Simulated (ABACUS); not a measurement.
HoHg:

```xyz
2
Lattice="3.6460 0.0000 0.0000 0.0000 3.6460 0.0000 0.0000 0.0000 3.6460" Properties=species:S:1:pos:R:3 pbc="T T T"
Hg    0.0000    0.0000    0.0000
Ho    1.8230    1.8230    1.8230
```

* Program: ABACUS 3.10.1
* Task: single point
* Functional: PBE
* Potentials or basis: PseudoDojo NC SR 0.4.1 PBE standard, lanthanides 3+ (f in core)
* Cutoff: 898 eV
* Density cutoff: 3592 eV
* Basis: plane waves
* k mesh: 7 × 7 × 7
* Occupations: fermi-dirac, width 0.05 eV
* Spin: collinear spin, ferromagnetic start
* Starting moments: [1.0, 1.0] μB

On this cell: largest force zero by symmetry; net moment 0.00 μB per cell; band gap on the k mesh none (metal or under the smearing width).

The same run follows on a disturbed copy (atoms moved at random, drawn with an rms of 0.05 Å):

```xyz
2
Lattice="3.6460 0.0000 0.0000 0.0000 3.6460 0.0000 0.0000 0.0000 3.6460" Properties=species:S:1:pos:R:3 pbc="T T T"
Hg   -0.0266   -0.0141   -0.0266
Ho    1.7866    1.8024    1.7473
```

Task: What does the disturbed cell give?

Result: The energy (extrapolated to zero smearing) moves by +2.0 meV/atom; largest force 0.151 eV/Å; net moment 0.00 μB per cell; band gap on the k mesh none (metal or under the smearing width).

Forces in eV/Å, atoms in the order of the input:
```
Hg  -0.029 -0.020 -0.147
Ho   0.029  0.020  0.147
```

Caveats: the magnetic or orbital state may not be the lowest; all typed moments are zero, and the program then starts from 1 μB on every atom; the 4f electrons are frozen in the core as for a trivalent ion, so they carry no moment and show no levels.

Of two timed runs behind this (PBE single point; inputs of 2 atoms), the shorter took 8.5 s of wall time and the longer 71 s, on 4 MPI ranks of Intel Xeon 6975P-C (Granite Rapids). Launch command: `OMP_NUM_THREADS=1 mpirun -np 4 abacus > log`. The hosts were shared with other jobs.
